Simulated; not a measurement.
**Mo2N: the effect of Hubbard term**

The system is Mo2N.

```
Mo N
1.0
     1.44078    0.83184    5.00210
    -1.44078    0.83184    5.00210
     0.00000   -1.66367    5.00210
Mo N
2 1
Cartesian
  0.0000 0.0000 11.3614
  0.0000 0.0000 3.6449
  0.0000 0.0000 0.0000
```

The cell comes from a database or a generator and needn't be the stable form of this composition.

Alike in all runs:

- Program: an electronic-structure code
- Task: density of states
- Functional: PBEsol
- Potentials or basis: all-electron LAPW, scalar-relativistic
- Cutoff: 311 eV (chosen from the basis error)
- Basis error allowed: 0.002 eV/atom
- k mesh: 11 × 11 × 11
- Occupations: fermi-dirac, width 0.05 eV
- Spin: no spin polarisation

```tsv
Hubbard term	pressure (GPa)	largest force (eV/Å)
none	-7.0	0.28
Mo d U = 2 eV	-6.9	0.23
Mo d U = 4 eV	-6.2	0.23
Mo d U = 6 eV	-4.7	0.26
Mo d U = 8 eV	?	?
```

Question: What does the run with Hubbard term Mo d U = 8 eV give?

Answer: Pressure -0.9 GPa; largest force 0.46 eV/Å.

Worked out: A parabola through the other rows of the pressure, of slope 1.26 GPa per eV there, extrapolates to -2.5 GPa, against the run's -0.9. A parabola through the other rows of the largest force, of slope 0.047 eV/Å per eV there, extrapolates to 0.34 eV/Å, against the run's 0.46.

Caveats: U is the effective U less J, on atomic orbitals that reach past the spheres (some runs); U without spin polarisation on a metal has little footing (some runs).

Run times: 5 timed runs behind this (inputs of 3 atoms) needed 40 to 59 s of wall time each (median 48 s), on 2 threads of Arm Neoverse V1. Launch command: `dft run input.yaml --threads 2 --pin off --max-ram 8192MiB --backend cpu --events-out ev --progress --plain --runs-dir out`. The hosts were shared, so the times are rough. The program was a development build.
